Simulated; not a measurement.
GeI₂ (P-3m1) under strain

A 3-atom cell of GeI₂ started from a crystallographic database, relaxed with r2SCAN+rVV10 in a plane-wave code. The symmetry is P-3m1 (No. 164, trigonal); conventional cell a = 4.224 Å, c = 6.883 Å, 35.46 Å³ an atom. Ge has 6 I at 3.00 Å; I has 3 Ge at 3.00 Å.

The axes x, y and z are those of this cell:
```xyz
3
Lattice="4.2244 0.0000 0.0000 -2.1122 3.6585 0.0000 0.0000 0.0000 6.8833" Properties=species:S:1:pos:R:3 pbc="T T T"
Ge    0.0000    0.0000    0.0000
I     0.0000    2.4390    1.7464
I     2.1122    1.2195    5.1369
```

Unstrained: With PBE the valence top lies at k = (-0.151, 0, -0.294) and the conduction bottom at A, 1.917 eV higher; the smallest vertical gap, at A, is 1.959 eV. The r2SCAN gap is indirect, 2.216 eV (k = (-0.151, 0, -0.294) to A), below the direct gap of 2.236 eV at A. Least and direct gap differ so little that the kind isn't settled. HSE06 gives an indirect gap of 2.584 eV, from k = (-0.151, 0, -0.294) to A; the least direct gap is 2.611 eV at A. Meshes: PBE 12×12×4, r2SCAN 12×12×4, HSE06 6×6×4. Strains are changes of length per length. After each strain the atoms were relaxed again with r2SCAN+rVV10 in this cell and within any symmetry left, so distortions that break it or need a larger cell weren't tested; points keep the names that they have in the unstrained zone. Spin-unpolarised throughout; all numbers are computed.

Changes of the least gap in eV (an overlap counts as a negative gap):
```tsv
strain	volume change (%)	space group	PBE	r2SCAN	HSE06
biaxial -2.18 % in x and y, z held	-4.3	P-3m1	+0.003	-0.003	-0.027
epitaxial +3.83 % in the xy plane, free normal strain -2.86 %	+4.7	P-3m1	-0.220	-0.256	-0.230
uniaxial -2.69 % along z	-2.7	P-3m1	-0.060	-0.086	-0.082
isotropic +2.73 % on every length	+8.4	P-3m1	+0.003	-0.011	+0.016
```

Biaxial -2.18 % in x and y, z held. HSE06: the gap goes from 2.584 to 2.557 eV (-0.027 eV); the edges go from (-0.151, 0, -0.294) → A to (-0.062, 0, -0.484) → A. Stress change with PBE, compression positive: xx +1.36, yy +1.36, zz +0.50 GPa.

Epitaxial +3.83 % in the xy plane, free normal strain -2.86 %. HSE06: the gap goes from 2.584 to 2.354 eV (-0.230 eV); the edges go from (-0.151, 0, -0.294) → A to H → A. Stress change with PBE, compression positive: xx -1.65, yy -1.65, zz -0.17 GPa.

Uniaxial -2.69 % along z, other directions held. HSE06: the gap goes from 2.584 to 2.502 eV (-0.082 eV); it turns from indirect ((-0.151, 0, -0.294) → A) to direct (A); least and direct gap lie within 0.04 eV, so its kind isn't settled. Stress change with PBE, compression positive: xx +0.32, yy +0.32, zz +0.71 GPa.

Isotropic +2.73 % on every length. HSE06: the gap goes from 2.584 to 2.600 eV (+0.016 eV); the edges go from (-0.151, 0, -0.294) → A to (-0.005, 0.182, -0.245) → A. Stress change with PBE, compression positive: xx -1.51, yy -1.51, zz -0.85 GPa.

Spin-orbit coupling is left out, which matters wherever the heavy atoms make up the band edges.

Where an edge lies off the special points, it is a point of the mesh or the k point where a search put PBE's edge or least direct gap, reused for the other functionals, whose own edges may lie a little apart.

Coordinates of k points refer to the reciprocal vectors of the primitive cell of the runs.

The meshes of the hybrids are coarse, so their gaps aren't converged to the digits shown.

Wall-clock times with 3 atoms in the input: PBE single point (5 runs), 3.4 to 4.3 s each; r2SCAN single point (5 runs), 8.1 to 10 s each; HSE06 single point (5 runs), 91 to 99 s each. They ran on 4 threads of Arm Neoverse V1. Launch command: `dft run input.yaml --threads 4 --pin off --max-ram 4608MiB --backend cpu --events-out ev --progress --plain --runs-dir out`. The times give a sense of scale, and aren't a controlled comparison. The hosts were shared, and the program was a development build.
